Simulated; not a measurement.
Write the native input for the program that does the following.

```
Task                                : band structure
Functional                          : exchange-only PBE
Potentials or basis                 : built-in PAW polarizable
Cutoff                              : 420 eV (not typed: the program's choice for these potentials)
k mesh                              : 6 × 6 × 6
Occupations                         : tetrahedron
Spin                                : no spin polarisation
Path                                : [["X", "G", "Y"], ["L", "G", "Z"], ["N", "G", "M"], ["R", "G"]]
Points for each segment of the path : 14
```

Crystal: GeSe.

```
CELL_PARAMETERS angstrom
0.01072 2.80920 2.81094
2.83555 -0.00241 2.82407
2.80866 2.79544 0.02448
ATOMIC_POSITIONS crystal
Se 0.50000 0.50000 0.50000
Ge 0.00000 0.00000 0.00000
```

The cell comes from a database or a generator and needn't be the stable form of this composition.

The cell isn't the ideal one: cell strained at random at fixed volume.

These files were run (other wordings do the same):

input.yaml

```yaml
crystal:
  lattice:
    - [0.010716, 2.809201, 2.810939]
    - [2.835554, -0.002411, 2.824066]
    - [2.808665, 2.795438, 0.024478]
  atoms:
    - { symbol: Se, position: [0.5, 0.5, 0.5] }
    - { symbol: Ge, position: [0.0, 0.0, 0.0] }
hamiltonian:
  xc: { exchange: pbe, correlation: none }
  pseudopotentials: { kind: paw, partial_waves: polarizable }
kpoints:
  mp_grid: { grid: [6, 6, 6] }
  band_path:
    path:
      - [[0.0, -0.5, 0.0], [0.0, 0.0, 0.0], [0.5, 0.5, 0.5]]
      - [[0.5, 0.0, 0.5], [0.0, 0.0, 0.0], [-0.5, 0.0, 0.0]]
      - [[-0.5, -0.5, 0.0], [0.0, 0.0, 0.0], [0.0, 0.5, 0.5]]
      - [[0.0, 0.0, 0.5], [0.0, 0.0, 0.0]]
    npoints: 14
scf:
  occupations: { method: tetrahedron }
  n_extra_bands: 6
output:
  forces: true
  stress: true
  fatbands: true
```

Potentials or basis: built-in PAW polarizable.

Command:

```bash
$ dft run input.yaml --threads 1 --pin off --max-ram 2560MiB --backend cpu --events-out ev --progress --plain --runs-dir out
```

Results of the run:

```yaml
Pressure: 13.4 GPa
Band_gap_on_the_k_mesh: none (metal or under the smearing width)
```

Caveat: the PAW data sets come from PBE, with cores solved anew for the run's functional, which leaves a small shift of forces and pressure; with tetrahedron occupations forces and stress needn't match the slope of the energy.

Wall time 9 s on 1 thread of Arm Neoverse V1, with other jobs on the host, peak memory 0.42 GiB.
